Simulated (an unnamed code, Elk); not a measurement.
## MgTe (P6_3mc): several responses side by side

The conventional cell has a = 4.563 Å, b = 4.563 Å, c = 7.408 Å, α = 90.00°, β = 90.00°, γ = 120.00°. Around Mg (atom 1) lie 4 Te at 2.79 Å. Te (atom 3) is surrounded by 4 Mg at 2.79 Å.

The unnamed code runs use the cell relaxed by PAW under their functional, Elk runs the cell as listed.

Question: What are its gap and electron mass? (PBEsol, all-electron LAPW in the unnamed code, scalar-relativistic; a = 4.563, c = 7.408 Å; k mesh 6×6×4, fixed occupations, basis error target 1 meV/atom)

Answer: Kohn-Sham band edges (the gap between refined extrema, the direct gap on the fine mesh): gap = 2.38 eV, least direct gap = 2.38 eV, electron conductivity mass = 0.166 mₑ, ε∞ without local fields (PAW) = 6.22.

Question: How far does TB-mBJ open the gap? (TB-mBJ, all-electron APW+lo in Elk 11.2.3 with local patches, scalar-relativistic; a = 4.520, c = 7.330 Å; k mesh 8×8×4, Fermi-Dirac smearing of 0.027 eV, RKmax 7.5; semilocal: LDA on 8×8×4)

Answer: Kohn-Sham gaps on a k mesh: semilocal gap = 2.32 eV, TB-mBJ gap = 3.66 eV, c = 1.20.

Question: How stiff is it? (PBEsol, all-electron LAPW in the unnamed code, scalar-relativistic; a = 4.563, c = 7.408 Å; k mesh 6×6×4, strains of ±0.005, fixed occupations, basis error target 0.5 meV/atom)

Answer: Elastic moduli (Hill averages, relaxed ions; θ_D from sound speeds over directions): B = 36.1 GPa, G = 11.2 GPa, C11 = 52.2 GPa, C33 = 55.8 GPa, C44 = 9.9 GPa, ν = 0.359, θ_D = 179 K.

Question: How does it vibrate? (PBEsol, all-electron LAPW in the unnamed code, scalar-relativistic; a = 4.563, c = 7.408 Å; k mesh 6×6×4, fixed occupations, basis error target 1 meV/atom; q mesh 1×1×1)

Answer: Harmonic phonons by finite displacements (no LO-TO term; negative means unstable): highest mode = 260 cm⁻¹, lowest optical at Γ = 36.5 cm⁻¹.

Question: How does it screen a field? (PBEsol, PAW on the unnamed code's default frozen-core files (fitted under PBE), scalar-relativistic; a = 4.563, c = 7.408 Å; k mesh 6×6×4, fixed occupations, cutoff 420 eV)

Answer: Dielectric response and Born charges by linear response (direction means): ε∞ = 5.59, largest |Z*| = 1.92 e, ε₀ = 8.0.

Question: How much do local fields and the kernel change ε∞?

Answer: From 6.22 (independent particles) to 5.59 (linear response), -10 %. The two sums use different k meshes, so a part of a few per cent can be the mesh's.

Known limits: no spin-orbit coupling on heavy atoms (band edges, TB-mBJ); semilocal gaps are low, and light masses and ε∞ follow the gap (band edges); TB-mBJ has no energy functional, levels alone carry meaning (TB-mBJ); constants at zero field, no piezoelectric stiffening (moduli); zone-boundary modes aren't tested (phonons, field response); frozen-core PAW files fitted under PBE, their cores solved anew for the functional of the run (field response); field response not resolved by the mesh (field response); semilocal gaps are low, so ε∞ comes out large.

Run times on 1 to 2 threads of various Arm Neoverse and Intel Xeon processors, for example: PBEsol phonon run in the unnamed code (2 runs), 4.1 min each on one thread; PBEsol band structure in the unnamed code (2 runs, 4 atoms), 2.4 to 6.4 min each on 2 threads; PBEsol elastic-constant run in the unnamed code (4 atoms), 12 min on 2 threads. The hosts were shared, and the unnamed code was a development build.
